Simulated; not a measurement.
AlTlF4: short molecular dynamics at 800 K

Computed with DFT PBEsol, scalar-relativistic, plane waves, PAW. Settings: plane waves to 420 eV, k-mesh 2×2×2 (shifted by 0.5, 0.5, 0.5 steps), Fermi–Dirac smearing 0.069 eV. The mesh is coarse. Spin–orbit coupling is left out, which matters for the heavy elements here. No spin polarisation.

18 atoms, starting at 1.02 times the perfect crystal's volume (space group P4/mmm, the cell as given, not relaxed at this level); Langevin thermostat at 800 K (friction 0.005 fs⁻¹), fixed cell; 57 steps of 4 fs. The run is short and not equilibrated. The time step is on the long side.

First frame:

```
Al Tl F
1.0
    -3.67337    3.67337    0.00000
     0.00000    0.00000   -6.45618
    -3.67337   -7.34674    0.00000
Al Tl F
3 3 12
Direct
  0.33333 0.00000 0.66667
  0.66667 0.00000 0.33333
  0.00000 0.00000 0.00000
  0.16667 0.50000 0.33333
  0.50000 0.50000 0.00000
  0.83333 0.50000 0.66667
  0.00000 0.00000 0.50000
  0.33333 0.00000 0.16667
  0.66667 0.00000 0.83333
  0.50000 0.00000 0.50000
  0.83333 0.00000 0.16667
  0.16667 0.00000 0.83333
  0.33333 0.72630 0.66667
  0.66667 0.72630 0.33333
  0.00000 0.72630 0.00000
  0.33333 0.27370 0.66667
  0.66667 0.27370 0.33333
  0.00000 0.27370 0.00000
```

- Mean temperature over the second half: 605 K
- Mean pressure over the second half (kinetic part included): 1.2 GPa
- Mean potential energy above the perfect crystal (as given, at volume ratio 1; besides heat the difference comes from the volume, 2 % larger, and the crystal's own forces of up to 0.61 eV/Å and pressure of 0.6 GPa; its own run had another smearing, without effect beside its gap): 77 meV/atom
- Mean-square drift of Al from first to last step (mean shift of all atoms removed): 0.02 Å²
- Mean-square drift of F from first to last step (mean shift of all atoms removed): 0.10 Å²
- Mean-square drift of Tl from first to last step (mean shift of all atoms removed): 0.24 Å²

Pair distribution functions g(r), second half of the run, up to half the cell's height:

| r (Å) | Al-F | F-F | F-Tl |
| --- | --- | --- | --- |
| 1.55 | 0.0 | 0.0 | 0.0 |
| 1.65 | 1.7 | 0.0 | 0.0 |
| 1.75 | 11.5 | 0.0 | 0.0 |
| 1.85 | 12.4 | 0.0 | 0.0 |
| 1.95 | 4.6 | 0.0 | 0.0 |
| 2.05 | 1.0 | 0.0 | 0.0 |
| 2.15 | 0.0 | 0.0 | 0.0 |
| 2.25 | 0.0 | 0.2 | 0.0 |
| 2.35 | 0.0 | 1.4 | 0.6 |

Along the run (potential energy from its first value; pressure with the kinetic part):

```csv
t (fs),T (K),ΔE_pot (meV/atom),P (GPa)
0.0,756,0.0,-0.3
8.0,701,19.3,0.2
16.0,567,46.4,0.3
24.0,467,53.5,-0.9
32.0,398,59.1,-1.8
40.0,439,65.0,-1.6
48.0,489,60.2,-1.0
56.0,634,47.4,-0.1
64.0,620,46.5,0.7
72.0,707,43.7,1.3
80.0,739,42.8,1.1
88.0,747,52.6,0.5
96.0,633,66.0,-0.1
104.0,515,84.6,0.1
112.0,583,76.3,0.5
120.0,600,68.7,0.9
128.0,563,74.2,1.3
136.0,438,82.0,1.3
144.0,511,80.6,0.9
152.0,593,77.8,0.8
160.0,612,81.5,1.0
168.0,690,75.7,0.5
176.0,712,75.7,0.1
184.0,596,83.1,0.4
192.0,596,79.2,0.9
200.0,687,70.4,1.5
208.0,654,76.6,2.5
216.0,676,71.7,2.7
224.0,577,76.0,2.3
```

Cost: 1 run of about 7.5 core-minutes (earlier runs that led there not counted), on Arm Neoverse V2 (shared hosts).